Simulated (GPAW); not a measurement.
Here is a GPAW 26.7.0 calculation.

Contents of run.py:

```python
from ase.dft.bandgap import bandgap
from ase.io import read, write
from gpaw import GPAW

atoms = read('SnS2.xyz')

calc = GPAW(mode='lcao',
            h=0.2,
            basis='dzp',
            xc='PBE',
            kpts={'size': (6, 6, 3), 'gamma': True},
            occupations={'name': 'fermi-dirac', 'width': 0.05},
            convergence={'density': 1e-05, 'energy': 1e-05},
            maxiter=150,
            txt='gpaw.txt')
atoms.calc = calc
energy = atoms.get_potential_energy()
forces = atoms.get_forces()
calc.write('gs.gpw')
write('result.traj', atoms)
print(f'Energy: {energy:.6f} eV')
print('Forces (eV/A):')
print(forces.round(4))
print('Fermi level:', round(calc.get_fermi_level(), 4), 'eV')
print(f'Gap: {bandgap(calc)[0]:.4f} eV, direct: {bandgap(calc, direct=True)[0]:.4f} eV')

path = atoms.cell.bandpath('GMKGALHA,LM,KH', npoints=60, eps=1e-4)
bs_calc = calc.fixed_density(kpts=path, symmetry='off', txt='bands.txt')
bs = bs_calc.band_structure()
bs.write('bs.json')
print(f'Gap on the path: {bandgap(bs_calc)[0]:.4f} eV')
```

The input SnS2.xyz:

```xyz
3
Lattice="3.6390000000 0.0000000000 0.0000000000 -1.8195000000 3.1514664444 0.0000000000 0.0000000000 0.0000000000 5.8680000000" Properties=species:S:1:pos:R:3 pbc="T T T"
Sn     0.0000000000      0.0000000000      0.0000000000
S      1.8195000002      1.0504888147      4.4010000000
S     -0.0000000002      2.1009776297      1.4670000000
```

Potentials or basis: GPAW PAW data sets (gpaw-data 1.2.1), lcao:dzp.

Run with:

```bash
$ OMP_NUM_THREADS=1 python run.py
```

(1) Estimate the largest force.

(2) Predict the band gap along the path.

(3) Predict the band gap on the k mesh.

Answers

(1) 0.516 eV/Å.

(2) 1.39 eV, indirect (least direct gap 1.88 eV).

(3) 1.39 eV, indirect (least direct gap 1.88 eV).

Caveat: the real-space grid adds noise to forces; spin-orbit coupling is left out, which moves the levels of the heavy elements; the basis of atomic orbitals isn't converged, which shifts pressures, moduli and gaps.

The PBE band structure behind this (3 atoms in its input) needed 33 s of wall time on one thread of Intel Xeon Platinum 8581C (Emerald Rapids). The host was shared with other jobs.
